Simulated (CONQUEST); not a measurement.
The system is TeRh.

```xyz
8
Lattice="3.9900 0.0000 0.0000 0.0000 5.6600 0.0000 0.0000 0.0000 6.9109" Properties=species:S:1:pos:R:3 pbc="T T T"
Te    0.0000    4.2450    2.3036
Te    1.9950    4.2450    5.7591
Te    0.0000    1.4150    4.6073
Te    1.9950    1.4150    1.1518
Rh    0.0000    2.8300    0.0000
Rh    1.9950    2.8300    3.4554
Rh    0.0000    0.0000    0.0000
Rh    1.9950    0.0000    3.4554
```

| Quantity | Value |
| --- | --- |
| Program | CONQUEST 1.3 |
| Task | single point |
| Functional | PBEsol |
| Potentials or basis | PseudoDojo NC PBEsol, DZP, grid cutoff 120 Ha |
| k mesh | 7 × 5 × 4 |
| Occupations | fermi-dirac, width 0.05 eV |
| Spin | no spin polarisation |

On this cell: pressure 4.2 GPa; largest force 0.006 eV/Å; band gap on the k mesh none (metal or under the smearing width).

The same run follows on a disturbed copy (atoms moved at random, drawn with an rms of 0.05 Å):

```
CELL_PARAMETERS angstrom
3.99000 0.00000 0.00000
0.00000 5.66000 0.00000
0.00000 0.00000 6.91088
ATOMIC_POSITIONS crystal
Te 0.49565 0.74901 0.83655
Te 0.99565 0.74901 0.33655
Te 0.49363 0.25409 0.16438
Te 0.99363 0.25409 0.66438
Rh 0.49933 0.49511 0.50091
Rh 0.99933 0.49511 0.00091
Rh 0.48842 0.99777 0.49633
Rh 0.98842 0.99777 0.99633
```

**Question.** What changes?

**Answer.** The energy (extrapolated to zero smearing) moves by +4.7 meV/atom; pressure 4.4 GPa; largest force 0.378 eV/Å; band gap on the k mesh none (metal or under the smearing width).

Forces in eV/Å, atoms in the order of the input:
```
Te  -0.096  0.026 -0.337
Te  -0.096  0.026 -0.337
Te   0.054 -0.330  0.176
Te   0.054 -0.330  0.176
Rh  -0.078  0.281  0.002
Rh  -0.078  0.281  0.002
Rh   0.129  0.004  0.157
Rh   0.129  0.004  0.157
```

Stress tensor (GPa, compression positive):
```
6.00 0.04 0.26
0.04 3.17 0.00
0.26 0.00 4.14
```

The forces don't sum to zero, so they hold noise of the program's grid.

Caveats: the box holds several primitive cells, so bands are folded and the points are those of the box's own zone; the basis of atomic orbitals isn't converged, which shifts pressures, moduli and gaps.

Of two timed runs behind this (PBEsol single point), the shorter needed 96 s of wall time and the longer 1.8 min, on one thread of Intel Xeon 6975P-C (Granite Rapids). Launch command: `OMP_NUM_THREADS=1 Conquest`. The hosts were shared, so the times are rough.
